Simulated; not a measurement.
**Two self-consistent states of NiF2**

An SCF can end in more than one state. Here NiF2, a database structure at a slightly changed volume, is run from each state found earlier: which lies lowest, and what else changes?

Computed, not measured: unnamed code, DFT, PBE0, plane waves, PAW.

## (1) The cell

It takes space group P4_2/mnm (No. 136, tetragonal). Conventional cell: a = 4.682 Å, b = 4.682 Å, c = 3.105 Å, α = 90.00°, β = 90.00°, γ = 90.00°. Ni (site symmetry mmm) is surrounded by 6 F at 2.01 to 2.03 Å. Around F (site symmetry m2m) lie 3 Ni at 2.01 to 2.03 Å.

Coordinates:

```
Ni F
1.0
     4.68175    0.00000    0.00000
     0.00000    4.68175    0.00000
     0.00000    0.00000    3.10485
Ni F
2 4
Direct
  0.00000 0.00000 0.00000
  0.50000 0.50000 0.50000
  0.30356 0.30356 0.00000
  0.19644 0.80356 0.50000
  0.69644 0.69644 0.00000
  0.80356 0.19644 0.50000
```

The states: A, Ni1 up, Ni2 down (collinear spin); B, Ni1 up, Ni2 up (collinear spin).

## (2) State A: the run

File input.yaml:

```yaml
crystal:
  lattice:
    - [4.68174824, 0.0, 0.0]
    - [0.0, 4.68174824, 0.0]
    - [0.0, 0.0, 3.10485383]
  atoms:
    - { symbol: Ni, position: [0.0, 0.0, 0.0], spin: 1.76 }
    - { symbol: Ni, position: [0.5, 0.5, 0.5], spin: -1.76 }
    - { symbol: F, position: [0.30356, 0.30356, 0.0] }
    - { symbol: F, position: [0.19644, 0.80356, 0.5] }
    - { symbol: F, position: [0.69644, 0.69644, 0.0] }
    - { symbol: F, position: [0.80356, 0.19644, 0.5] }
kpoints:
  mp_grid: { grid: [4, 4, 6], shift: [0, 0, 0] }
magnetization:
  spin_polarized: true
scf:
  occupations: { method: fermi_dirac }
hamiltonian:
  pseudopotentials: { kind: paw }
  xc: pbe0
basis:
  ecutwfc: 420
  fft_grid_basis: typed
output:
  forces: true
  stress: true
  eigenvalues: true
  bader: true
  populations: true
  elf: true
  write_potential: true
  volumetric_format: npy
  dos:
    e_range: [-12, 8]
    de: 0.05
    projected: { site_lists: { F: [F], Ni: [Ni] } }
```

Started as:

```
$ dft run input.yaml --threads 2 --pin off --max-ram 5120MiB --backend cpu --events-out ev --progress --plain --runs-dir out
```

## (4) State B: the run

input.yaml, as its differences from that of step 2:

```diff
@@ -6,4 +6,4 @@
   atoms:
-    - { symbol: Ni, position: [0.0, 0.0, 0.0], spin: 1.76 }
-    - { symbol: Ni, position: [0.5, 0.5, 0.5], spin: -1.76 }
+    - { symbol: Ni, position: [0.0, 0.0, 0.0], spin: 1.77 }
+    - { symbol: Ni, position: [0.5, 0.5, 0.5], spin: 1.77 }
     - { symbol: F, position: [0.30356, 0.30356, 0.0] }
```

(Steps that only read results are left out.)

What does the calculation give? Wanted: for each run, free energy; largest site moment; size of the net moment; gap; pressure; largest force.

The runs gave:

| state | free energy (meV/atom) | largest site moment (μB) | size of the net moment (μB/cell) | gap (eV) | pressure (GPa) | largest force (eV/Å) | SCF cycles |
| --- | --- | --- | --- | --- | --- | --- | --- |
| A | 0.0 | 1.76 | 0.00 | 6.78 | -1.3 | 0.04 | 32 |
| B | 5.9 | 1.77 | 4.00 | 6.31 | -1.1 | 0.06 | 32 |

**Reading.** State A wins by 5.9 meV per atom over B. Every run converged, so convergence alone does not show that a state is the lowest.

Caveats: the exchange threshold is loose for a stress; the SCF threshold is loose for a stress.

Time and hardware: of two timed runs behind this (inputs of 6 atoms), the shorter took 3.8 min of wall time and the longer 4.3 min, on 2 threads of Arm Neoverse N1. The hosts were shared, so the times are rough. The program was a development build.
